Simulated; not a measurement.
## RbCl under changes of volume

One of the cells (30.488 Å³/atom); the others are scaled copies at fixed shape and fractional positions:

```
Rb Cl
1.0
     3.93597    0.00000    0.00000
     0.00000    3.93597    0.00000
     0.00000    0.00000    3.93597
Rb Cl
1 1
Direct
  0.00000 0.00000 0.00000
  0.50000 0.50000 0.50000
```

Measurements of this composition are mostly on another form, of space group No. 225.

```yaml
Program: an electronic-structure code
Functional: HSE06
Potentials_or_basis: built-in PAW
Cutoff: "420 eV (not typed: the program's choice for these potentials)"
k_mesh: 4 × 4 × 4
Occupations: fermi-dirac, width 0.025 eV
Spin: spin-orbit coupling, no magnetisation
```

```tsv
volume (Å³/atom)	energy over the lowest point (meV/atom)	pressure (GPa)	gap on the mesh (eV)
28.658	?	?	?
29.268	8.41	1.4	6.51
29.878	3.93	0.9	6.41
30.488	1.19	0.5	6.31
31.098	0.00	0.1	6.21
31.707	0.18	-0.2	6.12
32.317	1.59	-0.5	6.04
```

Question: What does the run at 28.658 Å³/atom give?

Answer: Energy over the lowest point 14.83 meV/atom; pressure 2.0 GPa; gap on the mesh 6.62 eV.

Worked out: A Birch-Murnaghan fit of order 3 (a polynomial in V^(-2/3)) to the other rows has its minimum at 31.31 Å³/atom with B0 = V·E''(V) = 17.8 GPa and B' = 5.0. It gives 14.85 meV/atom at 28.658 Å³/atom, against the run's 14.83, and -dE/dV = 2.0 GPa, against 2.0. A straight line through the other rows of the gap, of slope -4.79 eV per unit of ln V, extrapolates to 6.61 eV, against the run's 6.62.

Energies are extrapolated to zero smearing.

Caveats: the PAW data sets come from PBE, with cores solved anew for the run's functional, which leaves a small shift of forces and pressure; the thresholds are loose for stress.

A mesh can miss the band edges.

Cost: 7 timed runs behind this (HSE06 single point with spin-orbit coupling; inputs of 2 atoms) took 38 to 48 s of wall time each (median 41 s), on one thread of Intel Xeon 6975P-C (Granite Rapids). Launch command: `dft run input.yaml --threads 1 --pin off --max-ram 2560MiB --backend cpu --events-out ev --progress --plain --runs-dir out`. The hosts were shared with other jobs. The program was a development build.
